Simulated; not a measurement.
All numbers below come from an electronic-structure code, DFT PBE, scalar-relativistic, plane waves, PAW. Settings: cutoff 420 eV, Γ-centred meshes spaced at most about 0.3 Å⁻¹ (2π included), Gaussian smearing. No spin polarisation.

All energies are static (0 K, no zero-point motion).

Compare these two cells of GeBr4, each relaxed at this level.

A.

```xyz
5
Lattice="6.4944 0.0000 0.0000 0.0000 6.4944 0.0000 0.0000 0.0000 6.4944" Properties=species:S:1:pos:R:3 pbc="T T T"
Ge    3.2472    3.2472    3.2472
Br    4.5778    4.5778    4.5778
Br    1.9165    1.9165    4.5778
Br    1.9165    4.5778    1.9165
Br    4.5778    1.9165    1.9165
```

B.

```xyz
20
Lattice="11.2231 0.0000 0.0000 0.0000 7.3596 0.0000 -2.5296 0.0000 11.1410" Properties=species:S:1:pos:R:3 pbc="T T T"
Ge    2.4393    0.4764    1.6957
Ge    1.1745    3.2034    7.2662
Ge    7.5189    4.1562    3.8748
Ge    6.2541    6.8832    9.4452
Br    3.9214    0.4536    3.4615
Br    2.6566    3.2262    9.0320
Br    7.8463    0.6196    0.1027
Br    6.0368    4.1335    2.1090
Br    6.7268    4.6997   10.0224
Br    4.7720    6.9060    7.6794
Br   -0.7745    4.2716    7.8849
Br    0.7018    1.0199    6.6890
Br    6.5814    3.0602    5.6731
Br    1.9667    2.6599    1.1186
Br    7.9916    6.3398    4.4519
Br    9.4679    3.0880    3.2561
Br    0.4904    6.7678    2.3144
Br    8.2031    0.5918    8.8266
Br    0.8472    6.7400   11.0383
Br    2.1120    4.2994    5.4678
```

Question: Which is lower in energy, and by how much?

Answer: B is lower, by 8 meV/atom. A has space group P-43m (No. 215), 54.8 Å³/atom and a gap of 2.91 eV on its mesh; B has space group P2_1/c (No. 14), 46.0 Å³/atom and a gap of 2.92 eV. Counting Br atoms around Ge (those within 1.25 times the shortest such distance or 1.15 times the sum of covalent radii), A and B both have Ge 4. Origin: A, invented; B, reached from a Materials Project cell. The lowest form computed isn't among them: it has space group Pa-3 (No. 205), 47.7 Å³/atom, is reached from a measured cell (COD) and lies under 1 meV/atom below the best shown.

No dispersion correction is applied, so the spacing and binding between layers, chains or molecules are poorly described (P-43m, P2_1/c), and this can change margins and order among such cells. Kohn–Sham gaps at this level usually fall short of measured ones. Cells relaxed within their symmetry can be saddle points. Some structure types and database cells were kept out of the candidates from the start, so a known form may be missing.
